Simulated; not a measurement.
**CoPd and the effect of the pressure**

The cell as given:

```cif
data_structure
_symmetry_space_group_name_H-M 'P 1'
_symmetry_Int_Tables_number 1
_cell_length_a 4.5665
_cell_length_b 4.5665
_cell_length_c 4.5665
_cell_angle_alpha 34.284
_cell_angle_beta 34.284
_cell_angle_gamma 34.284
_cell_volume 26.95
loop_
_atom_site_label
_atom_site_type_symbol
_atom_site_fract_x
_atom_site_fract_y
_atom_site_fract_z
_atom_site_occupancy
Pd1 Pd 0.50000 0.50000 0.50000 1
Co1 Co 0.00000 0.00000 0.00000 1
```

The cell comes from a database or a generator and needn't be the stable form of this composition.

Kept alike: task relaxation of cell and atoms; functional PBEsol; k mesh 11 × 11 × 11; occupations fermi-dirac, width 0.05 eV; collinear spin, ferromagnetic start. Program: an electronic-structure code, all-electron LAPW, scalar-relativistic. The mesh is that of the run's cell of 2 atoms. No spin-orbit coupling.

```tsv
pressure, P (GPa)	volume (Å³/atom)	largest site moment (μB)
0	12.766	1.94
5	12.487	1.92
10	?	?
20	11.816	1.86
30	11.464	1.83
```

The relaxations keep at least the cell's symmetry (R-3m). For a metal such a mesh leaves the last digits unconverged. The runs follow the start's structure, whether or not it is the stable one at these pressures. P is the pressure aimed at, which the runs meet within some hundredths to tenths of a GPa. The runs hold the magnetic state that their start led to, which needn't be the lowest. Site moments count inside each atom's sphere or projector.

Fit the rows shown and predict the run at 10 GPa.

Murnaghan's form V = V0 (1 + B′P/B0)^(-1/B′) through the rows shown has V0 = 12.7660, B0 = 214.9 GPa and B′ = 4.65 (largest miss 0.0001); at P = 10 it gives 12.239 Å³/atom. A least-squares line through the rows shown is largest site moment = -0.00371 P + 1.939 (largest miss 0.005); at P = 10 it gives 1.90 μB. The run gave: volume 12.240 Å³/atom; largest site moment 1.90 μB.

Time and hardware: 5 timed runs behind this (PBEsol cell relaxation; inputs of 2 atoms) took 57 to 70 s of wall time each (median 66 s), on 2 threads of AMD EPYC 9R45 (Zen 5). Launch command: `dft run input.yaml --threads 2 --pin off --max-ram 6144MiB --backend cpu --events-out ev --progress --plain --runs-dir out`. The hosts were shared with other jobs. The program was a development build.
